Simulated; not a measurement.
# Equation of state of Li

```yaml
crystal:
  lattice:
    - [-1.71966, 1.71966, 1.71966]
    - [1.71966, -1.71966, 1.71966]
    - [1.71966, 1.71966, -1.71966]
  atoms:
    - { symbol: Li, position: [0.00000, 0.00000, 0.00000] }
```

The cell is the one relaxed in the Materials Project (mp-135), not relaxed further here; entries there can be hypothetical.

All numbers are computed: DFT, r2SCAN, all-electron LAPW, scalar-relativistic; DFT, r2SCAN, PAW with the program's default frozen-core files, scalar-relativistic.

For LAPW: a Γ-centred 17×17×17 k mesh, Fermi–Dirac smearing of 0.05 eV, basis error target 0.5 meV/atom, no spin polarisation. PAW takes a cutoff of 500 eV at this cell (files made with PBE, cores remade for this functional). The runs share mesh, smearing and spin set-up. Plane-wave (PAW) pressures include the program's estimate of the Pulay term.

The cell above is scaled evenly, with fractional coordinates and shape held.

```json
{"V/V(cell)": "0.9405", "V (Å³/atom)": "19.131", "P, LAPW (GPa)": "1.45", "P, PAW (GPa)": "1.44", "free energy over the lowest listed, PAW (meV/atom)": "7.8"}
{"V/V(cell)": "0.9800", "V (Å³/atom)": "19.935", "P, LAPW (GPa)": "0.77", "P, PAW (GPa)": "0.76", "free energy over the lowest listed, PAW (meV/atom)": "2.3"}
{"V/V(cell)": "1.0000", "V (Å³/atom)": "20.342", "P, LAPW (GPa)": "0.46", "P, PAW (GPa)": "0.46", "free energy over the lowest listed, PAW (meV/atom)": "0.8"}
{"V/V(cell)": "1.0200", "V (Å³/atom)": "20.748", "P, LAPW (GPa)": "0.19", "P, PAW (GPa)": "0.18", "free energy over the lowest listed, PAW (meV/atom)": "0.0"}
{"V/V(cell)": "1.0600", "V (Å³/atom)": "21.562", "P, LAPW (GPa)": "-0.30", "P, PAW (GPa)": "-0.31", "free energy over the lowest listed, PAW (meV/atom)": "0.4"}
```

(1) What do Birch–Murnaghan fits to the pressures give?

## Answers

(1) LAPW: V0 = 21.04 Å³/atom, B0 = 13 GPa, B0′ = 3.4; PAW: V0 = 21.03 Å³/atom, B0 = 13 GPa, B0′ = 3.4.

Run times: 10 timed runs behind this took 2.9 to 83 s of wall time each (median 3.8 s), on one thread of Arm Neoverse V1. Launch command: `dft run input.yaml --threads 1 --pin off --max-ram 2048MiB --backend cpu --events-out ev --progress --plain --runs-dir out`. The hosts were shared, so the times are rough. The program was a development build.
